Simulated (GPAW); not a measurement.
# BeTe (F-43m) in GPAW: further runs

The runs below take BeTe through single point, relaxation of cell and atoms, with PBE, PBEsol+D4, RPBE+D3(BJ).

Program: GPAW 26.7.0. These are calculated values, not measurements. Logs are shortened: lines on timing, memory, paths and dates and some standing lists are left out, and cuts for length are marked. The log counts tension as positive stress, the text compression.

## (1) Starting point

The structure is cubic, space group F-43m (No. 216). The conventional cell has a = 5.540 Å, b = 5.540 Å, c = 5.540 Å, α = 90.00°, β = 90.00°, γ = 90.00°. Te (site symmetry -43m) is surrounded by 4 Be at 2.40 Å. Be (site symmetry -43m) has 4 Te at 2.40 Å as nearest neighbours.

## (2) Single point, PBE

run.py

```python
from ase.dft.bandgap import bandgap
from ase.io import read, write
from ase.units import GPa
from gpaw import GPAW, PW

atoms = read('BeTe.xyz')

calc = GPAW(mode=PW(800),
            xc='PBE',
            kpts={'size': (8, 8, 8), 'gamma': True},
            occupations={'name': 'methfessel-paxton', 'order': 0, 'width': 0.017},
            nbands=11,
            convergence={'density': 1e-05, 'energy': 1e-05},
            maxiter=150,
            txt='gpaw.txt')
atoms.calc = calc
energy = atoms.get_potential_energy()
forces = atoms.get_forces()
stress = atoms.get_stress()
calc.write('gs.gpw')
write('result.traj', atoms)
print(f'Energy: {energy:.6f} eV')
print('Forces (eV/A):')
print(forces.round(4))
print('Stress (GPa):', (stress / GPa).round(3))
print('Fermi level:', round(calc.get_fermi_level(), 4), 'eV')
print(f'Gap: {bandgap(calc)[0]:.4f} eV, direct: {bandgap(calc, direct=True)[0]:.4f} eV')
```

BeTe.xyz

```xyz
2
Lattice="0.0000000000 2.7700000000 2.7700000000 2.7700000000 0.0000000000 2.7700000000 2.7700000000 2.7700000000 0.0000000000" Properties=species:S:1:pos:R:3 pbc="T T T"
Te     4.1550000000      4.1550000000      4.1550000000
Be     0.0000000000      0.0000000000      0.0000000000
```

Potentials or basis: GPAW PAW data sets (gpaw-data 1.2.1), pw.

The run is started by

```
$ OMP_NUM_THREADS=1 python run.py
```

gpaw.txt:

```text
__  _  _
 | _ |_)|_||  |
 |__||  | ||/\| - 26.7.0

Input parameters:
  mode=PW(ecut=800.0),
  convergence={'density': 1e-05, 'energy': 1e-05},
  kpts=MonkhorstPack(size=(8, 8, 8), gamma=True),
  maxiter=150,
  nbands=11,
  occupations=Occupations(name='methfessel-paxton', order=0, width=0.017),
  xc=XC(name='PBE')

Diagonalizing LCAO Hamiltonian
Converting LCAO to pw mode

                    Te

       Be

Atoms  # Å, Bohr magnetons
|   | symbol |        x |        y |        z |    initial magnetic moments |
|---|--------|----------|----------|----------|-----------------------------|
| 0 |     Te | 4.155000 | 4.155000 | 4.155000 | ( 0.0000,  0.0000,  0.0000) |
| 1 |     Be | 0.000000 | 0.000000 | 0.000000 | ( 0.0000,  0.0000,  0.0000) |

Unit cell  # Å
| periodic |        x |        y |        z |  lengths |    angles |
|----------|----------|----------|----------|----------|-----------|
|      yes | 0.000000 | 2.770000 | 2.770000 | 3.917372 | 60.000000 |
|      yes | 2.770000 | 0.000000 | 2.770000 | 3.917372 | 60.000000 |
|      yes | 2.770000 | 2.770000 | 0.000000 | 3.917372 | 60.000000 |

Number of symmetries: 24
Symmetry operations  # r_c * U_cc + t_c -> r_c
|    | kind |            matrix            |
|----|------|------------------------------|
|  0 |  E   |  1, 0, 0,  0, 1, 0,  0, 0, 1 |
|  1 |  σ   |  1, 0, 0,  0, 0, 1,  0, 1, 0 |
|  2 |  σ   |  1, 0,-1,  0, 1,-1,  0, 0,-1 |
|  3 |  C3  |  1, 0,-1,  0, 0,-1,  0, 1,-1 |
|  4 |  C3  |  1,-1, 0,  0,-1, 1,  0,-1, 0 |
|  5 |  σ   |  1,-1, 0,  0,-1, 0,  0,-1, 1 |
|  6 |  σ   |  0, 1, 0,  1, 0, 0,  0, 0, 1 |
|  7 |  C3  |  0, 1, 0,  0, 0, 1,  1, 0, 0 |
|  8 |  C2  |  0, 1,-1,  1, 0,-1,  0, 0,-1 |
|  9 |  S4  |  0, 1,-1,  0, 0,-1,  1, 0,-1 |
| 10 |  C3  |  0, 0, 1,  1, 0, 0,  0, 1, 0 |
| 11 |  σ   |  0, 0, 1,  0, 1, 0,  1, 0, 0 |
| 12 |  S4  |  0, 0,-1,  1, 0,-1,  0, 1,-1 |
| 13 |  C3  |  0, 0,-1,  0, 1,-1,  1, 0,-1 |
| 14 |  S4  |  0,-1, 1,  1,-1, 0,  0,-1, 0 |
| 15 |  C2  |  0,-1, 1,  0,-1, 0,  1,-1, 0 |
| 16 |  C3  |  0,-1, 0,  1,-1, 0,  0,-1, 1 |
| 17 |  S4  |  0,-1, 0,  0,-1, 1,  1,-1, 0 |
| 18 |  S4  | -1, 1, 0, -1, 0, 1, -1, 0, 0 |
| 19 |  C3  | -1, 1, 0, -1, 0, 0, -1, 0, 1 |
| 20 |  C3  | -1, 0, 1, -1, 1, 0, -1, 0, 0 |
| 21 |  S4  | -1, 0, 1, -1, 0, 0, -1, 1, 0 |
| 22 |  σ   | -1, 0, 0, -1, 1, 0, -1, 0, 1 |
| 23 |  C2  | -1, 0, 0, -1, 0, 1, -1, 1, 0 |

BZ-sampling:
  Number of BZ points: 512
  Number of IBZ points: 29

  Monkhorst-Pack size: [8, 8, 8]
  Monkhorst-Pack shift: [0.0625, 0.0625, 0.0625]

K-points  # in reciprocal-cell coordinates
|     |                                coordinates |     weight |
|-----|--------------------------------------------|------------|
|   0 | (  0.00000000,   0.00000000,   0.00000000) | 0.00195312 |
|   1 | (  0.12500000,   0.12500000,   0.00000000) | 0.01171875 |
|   2 | (  0.12500000,   0.12500000,   0.12500000) | 0.01562500 |
|   3 | (  0.25000000,   0.12500000,   0.12500000) | 0.02343750 |
|   4 | (  0.25000000,   0.25000000,   0.00000000) | 0.01171875 |
|   5 | (  0.25000000,   0.25000000,   0.12500000) | 0.04687500 |
|   6 | (  0.25000000,   0.25000000,   0.25000000) | 0.01562500 |
|   7 | (  0.37500000,   0.25000000,  -0.37500000) | 0.04687500 |
|   8 | (  0.37500000,   0.25000000,   0.12500000) | 0.04687500 |
|   9 | (  0.37500000,   0.25000000,   0.25000000) | 0.04687500 |
| ... |                                            |            |
|  28 | (  0.50000000,   0.50000000,   0.50000000) | 0.00781250 |

Plane wave coefficients: 2204
Cutoff: 800.0 eV

Spin-components: 1 (collinear spins)
Bands:           11
Projectors:      8
Spin-degeneracy: 2
Datatype:        complex128

Parallelization:
  kpt:    1
  domain: 1
  band:   1

Density:
  Valence electrons: 8.0
  Components: 1
  Grid points: [27 27 27]
  Charge: 0.0  # |e|

Potential:
  Grid points: [27 27 27]

species:
  Te:
    name:    Tellurium
    Z:       52.0
    valence: 6
    core:    46
    charge:  0.0  # [|e|]
    compensation charges:
      type: gauss
      rc: 0.36  # [Å]
      lmax: 2
    cutoffs:
      filter: 2.09  # [Å]
      core: 3.17  # [Å]
    projectors
    | kind |    occ | energy [eV] | rcut [Å] |
    |------|--------|-------------|----------|
    |   5s |  2.000 |     -15.089 |    1.180 |
    |   5p |  4.000 |      -5.955 |    1.196 |
    |    s |        |      12.123 |    1.180 |
    |    p |        |      21.256 |    1.196 |
    |    d |        |       0.000 |    1.238 |

    Using partial waves for Te as LCAO basis

  Be:
    name:    Beryllium
    Z:       4.0
    valence: 2
    core:    2
    charge:  0.0  # [|e|]
    compensation charges:
      type: gauss
      rc: 0.25  # [Å]
      lmax: 2
    cutoffs:
      filter: 1.42  # [Å]
      core: 1.77  # [Å]
    projectors
    | kind |    occ | energy [eV] | rcut [Å] |
    |------|--------|-------------|----------|
    |   2s |  2.000 |      -5.610 |    0.794 |
    |   2p |  0.000 |      -2.018 |    0.794 |
    |    s |        |      21.602 |    0.794 |

    Using partial waves for Be as LCAO basis

Reference energy: -185188.868407  # eV

eigensolver:
  PPCG
  Converge bands: occupied
  niter=2

density mixing:
  MSR1-Mixer
  Pratt-step length: 0.05
  Maximum mixing coefficient: 0.75
  Old densities: 10
  SVD Regularization: 0.005
  Good broyden scale: 1.0
  Trust region scale: 1.0
  Backstep threshold: 4.0
  History deletion threshold: 6.0
  Fourier metric: weight=20.0, sigma=0.015

occupation numbers:
  Methfessel-Paxton:
    width: 0.0170  # eV
    order: 0

poisson solver:
  ecut: 6400.0  # eV

xc functional:
  name: PBE with 2 nearest neighbor stencil

convergence criteria:
- Maximum integral of absolute [dens]ity change: 1e-05 electrons / valence electron
- Maximum [total energy] change in last 3 cyles: 1e-05 eV / valence electron
- Maximum integral of absolute [eigenst]ate change: 4e-08 eV^2 / valence electron
maximum number of iterations: 150

SCF iterations
|iter     | |      energy | eigst |  dens |
|---------|-|-------------|-------|-------|
|iter:   1| |   -7.753007 | -0.13 |       |
|iter:   2| |   -7.732445 | -2.16 | -0.91 |
|iter:   3| |   -7.606813 | -2.23 | -0.94 |
|iter:   4| |   -7.607223 | -3.17 | -1.54 |
|iter:   5| |   -7.607829 | -4.39 | -2.07 |
|iter:   6| |   -7.607871 | -5.55 | -2.67 |
|iter:   7| |   -7.607873c| -7.02 | -3.69 |
|iter:   8| |   -7.607873c| -7.88c| -4.09 |
|iter:   9| |   -7.607873c| -8.58c| -5.18c|

Converged in 9 steps
Energy contributions relative to reference atoms: (reference = -185188.868407)

Energy contributions:
  Kinetic:          18.484607
  Coulomb:         -16.522285
  Zero:              0.133810
  External:          0.000000
  Xc:               -9.704005
  Entropy:           0.000000
  Spinorbit:         0.000000
  ----------------------------
  Free energy:      -7.607873
  Extrapolated:     -7.607873

dipole moment: (-0.434384, -0.434384, -0.434384)  # |e|*Ang

Fermi level: 6.831
Eigenvalues  # (at kpt = [0.000, 0.000, 0.000])
| band index |      eig [eV] | occ [0-2] |
|------------|---------------|-----------|
|          0 |        -7.058 |     2.000 |
|          1 |         5.561 |     2.000 |
|          2 |         5.561 |     2.000 |
|          3 |         5.561 |     2.000 |
|          4 |         9.146 |     0.000 |
|          5 |         9.146 |     0.000 |
|          6 |         9.146 |     0.000 |
|          7 |         9.760 |     0.000 |
|          8 |        13.972 |     0.000 |
|          9 |        16.130 |     0.000 |
|         10 |        16.532 |     0.000 |

Gap: 1.858 eV
Transition (v -> c):
  (s=0, k=0, n=3, [0.00, 0.00, 0.00]) -> (s=0, k=24, n=4, [0.50, 0.50, 0.00])
Direct/indirect transitions are different
Direct gap: 3.585 eV
Transition at: (s=0, k=0, n=3, [0.00, 0.00, 0.00])

Forces  # eV/Ang
|        x |       y |        z |
|----------|---------|----------|
| -0.00000 | 0.00000 |  0.00000 |  # Te   0
|  0.00000 | 0.00000 | -0.00000 |  # Be   1

Stress tensor  # eV/Ang^3
|         x |         y |         z |
|-----------|-----------|-----------|
| -0.027604 |  0.000000 |  0.000000 |
|  0.000000 | -0.027604 |  0.000000 |
|  0.000000 |  0.000000 | -0.027604 |

# Writing to gs.gpw (mode='')
```

Wall time 11 s (1 thread of Arm Neoverse V2, shared host); peak memory 0.16 GiB.

What came out:

- Free energy: -7.6079 eV
- Pressure: 4.4 GPa
- Band gap on the k mesh: 1.86 eV, indirect (least direct gap 3.58 eV)

Caveat: spin-orbit coupling is left out, which moves the levels of the heavy elements. A hybrid or GW would open this gap; PBE tends to underestimate it.

## (3) Single point, PBE

run.py, as its differences from that of step 2:

```diff
@@ -10,3 +10,3 @@
             kpts={'size': (8, 8, 8), 'gamma': True},
-            occupations={'name': 'methfessel-paxton', 'order': 0, 'width': 0.017},
+            occupations={'name': 'methfessel-paxton', 'order': 0, 'width': 0.023},
             nbands=11,
```

BeTe.xyz is that of step 2.

Potentials or basis: GPAW PAW data sets (gpaw-data 1.2.1), pw.

The run is started by

```
$ OMP_NUM_THREADS=1 python run.py
```

Wall time 11 s (1 thread of Arm Neoverse V2, shared host); peak memory 0.16 GiB.

Results (log left out):

| Item | Value |
| --- | --- |
| Free energy | -7.6079 eV |
| Pressure | 4.4 GPa |
| Band gap on the k mesh | 1.86 eV, indirect (least direct gap 3.58 eV) |

Levels at points of the mesh, in eV from the valence-band top:
```
           k point  band 2  band 3  band 4  band 5  band 6  band 7
(0.00, 0.00, 0.00)    0.00    0.00    0.00    3.58    3.58    3.58
(0.50, 0.50, 0.00)   -5.38   -2.84   -2.84    1.86    2.61   10.09
(0.50, 0.50, 0.50)   -5.86   -1.22   -1.22    3.23    4.60    4.60
```

Caveat: spin-orbit coupling is left out, which moves the levels of the heavy elements. A k mesh can miss the band edges.

## (4) Single point, PBE

run.py, as its differences from that of step 3:

```diff
@@ -5,3 +5,3 @@
 
-atoms = read('BeTe.xyz')
+atoms = read('POSCAR')
 
@@ -10,3 +10,3 @@
             kpts={'size': (8, 8, 8), 'gamma': True},
-            occupations={'name': 'methfessel-paxton', 'order': 0, 'width': 0.023},
+            occupations={'name': 'methfessel-paxton', 'order': 0, 'width': 0.027000000000000003},
             nbands=11,
```

POSCAR

```
BeTe
1.0
    0.0000000000      2.7700000000      2.7700000000
    2.7700000000      0.0000000000      2.7700000000
    2.7700000000      2.7700000000      0.0000000000
Te Be
1 1
Direct
    0.7500000000      0.7500000000      0.7500000000
    0.0000000000      0.0000000000      0.0000000000
```

The run is started by

```
$ OMP_NUM_THREADS=1 python run.py
```

Run time: 11 s. Hardware: 1 thread of Arm Neoverse V2, shared host; peak memory 0.16 GiB.

The run converged. Its results:

| Item | Value |
| --- | --- |
| Free energy | -7.6079 eV |
| Pressure | 4.4 GPa |
| Band gap on the k mesh | 1.86 eV, indirect (least direct gap 3.58 eV) |

Levels at points of the mesh, in eV from the valence-band top:
```
           k point  band 1  band 2  band 3  band 4  band 5  band 6  band 7
(0.00, 0.00, 0.00)  -12.62    0.00    0.00    0.00    3.58    3.58    3.58
(0.50, 0.50, 0.00)  -10.60   -5.38   -2.84   -2.84    1.86    2.61   10.09
(0.50, 0.50, 0.50)  -11.15   -5.86   -1.22   -1.22    3.23    4.60    4.60
```

Caveat: spin-orbit coupling is left out, which moves the levels of the heavy elements. A k mesh can miss the band edges.

## (5) Relaxation of cell and atoms, PBEsol+D4

run.py

```python
from ase.calculators.mixing import SumCalculator
from ase.filters import FrechetCellFilter
from ase.io import read, write
from ase.optimize import LBFGS
from dftd4.ase import DFTD4
from gpaw import GPAW, PW, setup_paths

setup_paths.insert(0, '.')

atoms = read('POSCAR')

calc = GPAW(mode=PW(800),
            xc='PBEsol',
            kpts={'size': (8, 8, 8), 'gamma': True},
            occupations={'name': 'fermi-dirac', 'width': 0.05},
            nbands=11,
            convergence={'density': 1e-05, 'forces': 0.0001},
            maxiter=150,
            txt='gpaw.txt')
atoms.calc = SumCalculator([calc, DFTD4(method='pbesol')])
opt = LBFGS(FrechetCellFilter(atoms), trajectory='relax.traj', logfile='-')
done = opt.run(fmax=0.02, steps=40)
calc.write('gs.gpw')
write('result.traj', atoms)
print('Converged:', done)
print('Cell:', atoms.cell.cellpar().round(4))
print('Volume:', round(atoms.get_volume(), 4))
print(atoms.get_scaled_positions().round(5))
```

POSCAR is that of step 4.

Potentials or basis: PAW data sets generated in the run's folder for this functional, pw.

The run is started by

```
$ gpaw-setup -f PBEsol Be Te
$ OMP_NUM_THREADS=1 python run.py
```

gpaw.txt:

```text
__  _  _
 | _ |_)|_||  |
 |__||  | ||/\| - 26.7.0

Input parameters:
  mode=PW(ecut=800.0),
  convergence={'density': 1e-05, 'forces': 0.0001},
  kpts=MonkhorstPack(size=(8, 8, 8), gamma=True),
  maxiter=150,
  nbands=11,
  occupations=Occupations(name='fermi-dirac', width=0.05),
  xc=XC(name='PBEsol')

Diagonalizing LCAO Hamiltonian
Converting LCAO to pw mode

                    Te

       Be

Atoms  # Å, Bohr magnetons
|   | symbol |        x |        y |        z |    initial magnetic moments |
|---|--------|----------|----------|----------|-----------------------------|
| 0 |     Te | 4.155000 | 4.155000 | 4.155000 | ( 0.0000,  0.0000,  0.0000) |
| 1 |     Be | 0.000000 | 0.000000 | 0.000000 | ( 0.0000,  0.0000,  0.0000) |

[... 461 lines left out ...]
|----------|----------|----------|
| -0.00000 | -0.00000 | -0.00000 |  # Te   0
|  0.00000 |  0.00000 |  0.00000 |  # Be   1

Interpolating wave functions to new cell

                    Te

       Be

Atoms  # Å, Bohr magnetons
|   | symbol |        x |        y |        z |    initial magnetic moments |
|---|--------|----------|----------|----------|-----------------------------|
| 0 |     Te | 4.171010 | 4.171010 | 4.171010 | ( 0.0000,  0.0000,  0.0000) |
| 1 |     Be | 0.000000 | 0.000000 | 0.000000 | ( 0.0000,  0.0000,  0.0000) |

Unit cell  # Å
| periodic |        x |        y |        z |  lengths |    angles |
|----------|----------|----------|----------|----------|-----------|
|      yes | 0.000000 | 2.780674 | 2.780674 | 3.932466 | 60.000000 |
|      yes | 2.780674 | 0.000000 | 2.780674 | 3.932466 | 60.000000 |
|      yes | 2.780674 | 2.780674 | 0.000000 | 3.932466 | 60.000000 |

Number of symmetries: 6
Symmetry operations  # r_c * U_cc + t_c -> r_c
|   | kind |            matrix            |
|---|------|------------------------------|
| 0 |  E   |  1, 0, 0,  0, 1, 0,  0, 0, 1 |
| 1 |  σ   |  1, 0, 0,  0, 0, 1,  0, 1, 0 |
| 2 |  σ   |  0, 1, 0,  1, 0, 0,  0, 0, 1 |
| 3 |  C3  |  0, 1, 0,  0, 0, 1,  1, 0, 0 |
| 4 |  C3  |  0, 0, 1,  1, 0, 0,  0, 1, 0 |
| 5 |  σ   |  0, 0, 1,  0, 1, 0,  1, 0, 0 |
[... 186 lines left out ...]
Stress tensor  # eV/Ang^3
|         x |         y |         z |
|-----------|-----------|-----------|
| -0.008375 |  0.000000 |  0.000000 |
|  0.000000 | -0.008375 |  0.000000 |
|  0.000000 |  0.000000 | -0.008375 |

Forces  # eV/Ang
|        x |        y |        z |
|----------|----------|----------|
|  0.00000 |  0.00000 |  0.00000 |  # Te   0
| -0.00000 | -0.00000 | -0.00000 |  # Be   1

# Writing to gs.gpw (mode='')
```

It took 64 s on 1 thread of Arm Neoverse V2, shared host; peak memory 0.22 GiB.

Results:

```
Free energy                            : -8.6515 eV
Relaxed volume                         : 21.50 Å³/atom
Relaxed cell                           : a = 3.932 Å, b = 3.932 Å, c = 3.932 Å, α = 60.00°, β = 60.00°, γ = 60.00°
Space group after relaxing (to 0.05 Å) : F-43m (No. 216)
Energy gained by relaxing              : 0.6 meV/atom
Ionic steps                            : 3
Pressure after relaxing                : 0.0 GPa
Band gap on the k mesh                 : 1.78 eV, indirect (least direct gap 3.59 eV)
Dispersion energy per atom             : -0.189 eV
```

The path:
| step | energy change (eV) | largest force (eV/Å) | pressure (GPa) | volume (Å³) |
| --- | --- | --- | --- | --- |
| 1 | 0.0000 | 0.0000 | 0.75 | 42.51 |
| 2 | -0.0004 | 0.0000 | 0.61 | 42.60 |
| 3 | -0.0012 | 0.0000 | 0.01 | 43.00 |

Final structure:
```
CELL_PARAMETERS angstrom
0.00000 2.78067 2.78067
2.78067 0.00000 2.78067
2.78067 2.78067 0.00000
ATOMIC_POSITIONS crystal
Te 0.75000 0.75000 0.75000
Be 0.00000 0.00000 0.00000
```

Caveat: the real-space grid changes only in steps as the cell moves; spin-orbit coupling is left out, which moves the levels of the heavy elements.

(Part 1 of 2 ends here.)
